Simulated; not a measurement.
**Two inputs for LiTi₂O₄**

This input was run with an electronic-structure code:

```yaml
crystal:
  lattice:
    - [0.0, 4.1979383477, 4.1979383477]
    - [4.1979383477, 0.0, 4.1979383477]
    - [4.1979383477, 4.1979383477, 0.0]
  atoms:
    - { symbol: Li, position: [0.25, 0.25, 0.25] }
    - { symbol: Li, position: [0.0, 0.0, 0.0] }
    - { symbol: Ti, position: [0.625, 0.625, 0.625] }
    - { symbol: Ti, position: [0.625, 0.625, 0.125] }
    - { symbol: Ti, position: [0.625, 0.125, 0.625] }
    - { symbol: Ti, position: [0.125, 0.625, 0.625] }
    - { symbol: O, position: [0.83831573, 0.38722809, 0.38722809] }
    - { symbol: O, position: [0.86277191, 0.86277191, 0.86277191] }
    - { symbol: O, position: [0.41168427, 0.86277191, 0.86277191] }
    - { symbol: O, position: [0.38722809, 0.38722809, 0.83831573] }
    - { symbol: O, position: [0.38722809, 0.38722809, 0.38722809] }
    - { symbol: O, position: [0.86277191, 0.41168427, 0.86277191] }
    - { symbol: O, position: [0.86277191, 0.86277191, 0.41168427] }
    - { symbol: O, position: [0.38722809, 0.83831573, 0.38722809] }
kpoints:
  mp_grid: { grid: [7, 7, 7] }
scf:
  occupations: { method: fermi_dirac, width: 0.05 }
hamiltonian:
  xc: pbe
  pseudopotentials: { kind: paw, frozen_core: stored }
output:
  forces: true
  stress: true
  populations: true
  efg: { quadrupole_moments_barn: { Li: -0.0401, Ti: 0.247, O: -0.02558 } }
  write_density: true
  write_potential: true
  elf: true
  volumetric_format: npy
basis:
  xc_grid: 4
  ecutwfc: "400 eV"
```

It converged. Of its output the block on the nuclei alone is shown, without the SCF iterations, energies, forces and stress (one atom of each set):

```
--- PAW observables at the nuclei: V_zz in 10²¹ V/m², potentials from the cell's mean, atoms counted from 1 ---
  atom   1  Li V_zz =    -0.000000   η = 0.0000   by run symmetry: forbidden   C_q = +0.0000 MHz
            electrostatic potential = -171.894186 V   contact ρ = none
  atom   3  Ti V_zz =    +0.351678   η = 0.0000   by run symmetry: allowed   C_q = +2.1004 MHz
            electrostatic potential = -2526.522801 V   contact ρ = none
  atom   7  O  V_zz =    +0.239649   η = 0.0000   by run symmetry: allowed   C_q = -0.1482 MHz
            electrostatic potential = -623.272936 V   contact ρ = none
```

(1) Can these gradients be trusted, and how do they compare with a run on standard settings?

## Answers

(1) They agree with the standard run. Against the standard input the change is `basis.xc_grid`: not typed → 4; `basis.ecutwfc`: not typed → 400 eV. A site carries the number of its first atom; V_zz in 10²¹ V/m².

| site | atom | V_zz standard | η standard | V_zz here | η here |
| --- | --- | --- | --- | --- | --- |
| Ti | 3 | 0.35 | 0.00 | 0.35 | 0.00 |
| O | 7 | 0.24 | 0.00 | 0.24 | 0.00 |

All printed values agree. Sites without a gradient aren't listed. SCF iterations: 6 and 6. New warnings: cutoff below recommended. In the changed run the cutoff of 400 eV lies below the one recommended for these PAW files, yet the gradients stay close to the reference.

On the reference run: The run finds no gap above 0.1 eV (a metal, or nearly one), so the gradients can move by 10 % or more with the k-mesh. Semilocal functionals can leave a metal where correlation in the d or f shell opens a gap in the real compound, and that would change the values at and beside Ti.

Time and hardware: of two timed runs behind this (inputs of 14 atoms), the shorter took 9.1 s of wall time and the longer 9.3 s, on one thread of Intel Xeon 6975P-C (Granite Rapids). Launch command: `dft run input.yaml --threads 1 --pin off --max-ram 3072MiB --backend cpu --events-out ev --progress --plain --runs-dir out`. The hosts were shared, so the times are rough. The program was a development build.
